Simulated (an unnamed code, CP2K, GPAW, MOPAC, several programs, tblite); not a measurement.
What each method gives for Na₂Te (Fm-3m)

Na₂Te (started from an entry of an open crystallographic database), relaxed with r2SCAN in the unnamed code, was computed with several methods. It is cubic, Fm-3m (No. 225); conventional cell a = 7.278 Å, 32.13 Å³ an atom. Na is surrounded by 4 Te at 3.15 Å; Te is surrounded by 8 Na at 3.15 Å. Spin-unpolarised throughout; all numbers are computed.

```cif
data_structure
_symmetry_space_group_name_H-M 'Fm-3m'
_symmetry_Int_Tables_number 225
_cell_length_a 7.2782
_cell_length_b 7.2782
_cell_length_c 7.2782
_cell_angle_alpha 90.000
_cell_angle_beta 90.000
_cell_angle_gamma 90.000
_cell_volume 385.53
loop_
_atom_site_label
_atom_site_type_symbol
_atom_site_symmetry_multiplicity
_atom_site_Wyckoff_symbol
_atom_site_fract_x
_atom_site_fract_y
_atom_site_fract_z
_atom_site_occupancy
Na1 Na 8 c 0.25000 0.75000 0.75000 1
Te1 Te 4 a 0.00000 0.00000 0.00000 1
```

Gaps and times are for a single point on this cell; volume and bulk modulus come from each method's own relaxation or energy curve at fixed shape. Times are rough, from shared hosts (Arm Neoverse V2), and each method has its own mesh and cell size. A dagger marks a closed or tiny gap in a crystal that DFT finds insulating: a failure of the method or a wrong SCF state. PM6 (MOPAC): levels, charges or heat of formation failed a check of plausibility, so no values are given. PM6 (MOPAC), PM7 (MOPAC), GFN1-xTB (tblite), GFN2-xTB (tblite) treat a cluster of cells at its zone centre, which samples few k points: where these miss a band edge, the gap comes out too large for that reason alone. Gaps from k meshes are read at a limited set of points (mesh, symmetry points, PBE's band edges), so each method's own least gap may be somewhat smaller. xTB and the PM methods were fitted mostly to molecules, and can miss a solid's gap by electronvolts. Minimal bases can be far off for gaps. GLLB-SC's gap includes the derivative discontinuity. d marks a direct gap, i an indirect one (no mark: not told apart), a dash a value that wasn't computed or didn't pass its checks.

| method | kind | gap (eV) | own volume (Å³/atom) | bulk modulus (GPa) | atoms computed | processor time |
| --- | --- | --- | --- | --- | --- | --- |
| light PBE (260 eV and a coarse mesh) | light plane-wave | 2.00 d | – | – | 3 | 0.64 s |
| PM7 (MOPAC) | semi-empirical | 10.92 | – | – | 96 | – |
| PBE | semilocal | 2.09 d | 32.84 | 19 | 3 | 2 s |
| PM6 (MOPAC) | semi-empirical | – | – | – | 96 | – |
| GFN1-xTB (tblite) | tight binding | 2.38 | 29.48 | 28 | 96 | – |
| GFN2-xTB (tblite) | tight binding | 0.00† | – | – | 96 | – |
| r2SCAN | semilocal | 2.67 d | 32.13 | 21 | 3 | 5.4 s |
| PBE/SZV (CP2K) | small basis | 1.40 d | – | – | 3 | – |
| GLLB-SC (GPAW) | model potential | 4.51 | – | – | 3 | – |
| PBE/DZVP (CP2K) | small basis | 1.95 d | – | – | 3 | – |
| PBE/single zeta (GPAW) | small basis | 1.96 d | – | – | 3 | – |

Against r2SCAN (2.67 eV) and with closed or daggered gaps left aside, the nearest gap at the points sampled is that of GFN1-xTB (tblite) (-0.29 eV) and the farthest that of PM7 (MOPAC) (+8.25 eV). r2SCAN is only a yardstick of convenience: semilocal gaps usually lie below measured ones, which GLLB-SC and hybrids aim to mend.

Volumes against r2SCAN's: PBE +2.2 %, GFN1-xTB (tblite) -8.3 %.

No spin-orbit coupling is included; it can move band edges with weight on the heavy atoms by tenths of an eV.
